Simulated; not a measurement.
VRu: the change of pressure and energy less free atoms with volume scale

Results calculated with an electronic-structure code, not measured. Periodic Kohn-Sham DFT of a crystal at fixed atoms, scaled to volume_scale times the given cell; pressure positive in compression, energy less spherical unpolarised free atoms, largest_vzz the field gradient of largest size among the nuclei.

The cell before it is scaled or strained (space group P4/mmm, No. 123):
```
CELL_PARAMETERS angstrom
2.96000 0.00000 0.00000
0.00000 2.96000 0.00000
0.00000 0.00000 3.09000
ATOMIC_POSITIONS crystal
V 0.50000 0.50000 0.50000
Ru 0.00000 0.00000 0.00000
```

Settings of every row: method all-electron LAPW; functional PBE; relativity scalar; k mesh 12x12x12; filling fermi-dirac; smearing width 0.03 eV; basis error target 1 meV/atom; nucleus gaussian.

Atom:
| element | start moment (bohr magneton) |
| --- | --- |
| V | 1.5 |
| Ru | 0 |

| row | volume scale | V (Å³/atom) | pressure (GPa) | energy less free atoms (eV/atom) | cell moment (bohr magneton) |
| --- | --- | --- | --- | --- | --- |
| 1 | 0.95 | 12.86 | 15.165 | -9.0132 | 0.122 |
| 2 | 0.975 | 13.198 | 7.549 | -9.037 | 0.295 |
| 3 | 1 | 13.537 | ? | ? | ? |
| 4 | 1.025 | 13.875 | -4.488 | -9.0426 | 0.628 |
| 5 | 1.05 | 14.214 | -9.478 | -9.0278 | 0.691 |

Question: what pressure and energy less free atoms should row 3 give?

Worked fit of pressure. Take u = (V_r/V)^(2/3) − 1 with V_r = 13.537 Å³ an atom, which is twice the finite (Eulerian) strain; such expansions in the strain, on which the Birch-Murnaghan equation of state is built, carry the rest volume and the bulk modulus. The shown rows have u = 0.03479, 0.01705, -0.01631, -0.03201. Least squares give pressure = 1.0782 + 364.612 × u + 1128.99 × u² GPa; a straight line predicts inner rows, each left out in turn, worse (root mean square 0.74 against 0.19 GPa). The rows lie off it by 0.035, -0.074, 0.080, -0.042 (root mean square 0.061 GPa). The pressure vanishes at u = -0.0030, or V = 13.6 Å³ an atom, and there the bulk modulus at fixed shape and fractions is B = −V dP/dV = (2/3)(1 + u) dP/du = 238 GPa. Letting shape and atoms relax would as a rule lower it, by much in layered, chain or molecular crystals. The withheld row has u = 0, so the fit gives 1.0782 + 364.612 × (0) + 1128.99 × (0)² = 1.078 GPa.

The calculation gave 1.223 GPa. The fit lies 0.145 GPa (12 % of the value, 0.59 % of the column's range) below it; its largest miss of a shown row is 0.080 GPa.

Worked fit of energy less free atoms. Take u = (V_r/V)^(2/3) − 1 with V_r = 13.537 Å³ an atom, which is twice the finite (Eulerian) strain; such expansions in the strain, on which the Birch-Murnaghan equation of state is built, carry the rest volume and the bulk modulus. The shown rows have u = 0.03479, 0.01705, -0.01631, -0.03201. Least squares give energy less free atoms = −9.04621 + 0.1543 × u + 22.818 × u² eV/atom; a straight line predicts inner rows, each left out in turn, worse (root mean square 0.015 against 0.00014 eV/atom). The rows lie off it by 0.0000, -0.0001, 0.0001, 0.0000. Its lowest point lies at u = -0.0034, or V = 13.61 Å³ an atom, and the curvature there gives the bulk modulus at fixed shape and fractions, B = (4/9)(1 + u)² E″(u)/V = 237 GPa. Letting shape and atoms relax would as a rule lower it, by much in layered, chain or molecular crystals. The withheld row has u = 0, so the fit gives −9.04621 + 0.1543 × (0) + 22.818 × (0)² = -9.0462 eV/atom.

The calculation gave -9.0462 eV/atom. The fit meets it to the printed digit.

The other values of row 3: cell moment 0.544 bohr magneton.

Run times: 5 timed runs behind this (inputs of 2 atoms) needed 2.3 to 3.2 min of wall time each (median 2.5 min), on one thread of Arm Neoverse V1. Launch command: `dft run input.yaml --threads 1 --pin off --max-ram 3072MiB --backend cpu --events-out ev --progress --plain --runs-dir out`. The hosts were shared with other jobs. The program was a development build.
